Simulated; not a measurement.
# YAs: strain and displacement

```
CELL_PARAMETERS angstrom
0.00000 2.89300 2.89300
2.89300 0.00000 2.89300
2.89300 2.89300 0.00000
ATOMIC_POSITIONS crystal
Y 0.00000 0.00000 0.00000
As 0.50000 0.50000 0.50000
```

Atom numbers follow the list: Y1, As2.

The cell is COD entry 9008767, as deposited and not checked against the literature; nothing was relaxed.

These are results of an electronic-structure code, DFT, PBE, all-electron LAPW, scalar-relativistic, not measurements.

Settings: a Γ-centred 10×10×10 k mesh, Fermi–Dirac smearing of 0.05 eV, basis error target 1 meV/atom, no spin polarisation.

The unchanged cell is at 1.62 GPa, so energy changes include a term −P ΔV where the volume moves.

In a metal, stresses and small energies carry noise from the k mesh.

x, y and z are the Cartesian axes of the cell as listed; fractional coordinates follow a strain, and an engineering shear is twice the off-diagonal strain component.

With x and y strained by -1.5 %, z held: energy change +15 meV/atom; stress change (xx, yy, zz, yz, xz, xy) 3.63, 3.63, 0.81, 0.00, 0.00, 0.00 GPa, compression positive.

With xy engineering shear strain of +1 %: energy change under 1 meV/atom; stress change (xx, yy, zz, yz, xz, xy) 0.00, 0.00, 0.00, 0.00, 0.00, -0.38 GPa, compression positive.

With atom 2 (As) moved by (0.0289, 0.0289, 0.0289) Å: energy change +3 meV/atom; stress change (xx, yy, zz, yz, xz, xy) 0.07, 0.07, 0.07, -0.03, -0.03, -0.03 GPa, compression positive; change of the force on As2 (-0.146, -0.146, -0.146) eV/Å.

Question: What force constant does this one finite step give for As2 along its displacement (all its periodic images move with it)?

Answer: k = −ΔF·u/|u|² = 5.07 eV/Å², so the force pulls the atom back.

Time and hardware: 4 timed runs behind this (inputs of 2 atoms) took 12 to 30 s of wall time each, on one thread (processor not recorded). The program was a development build.
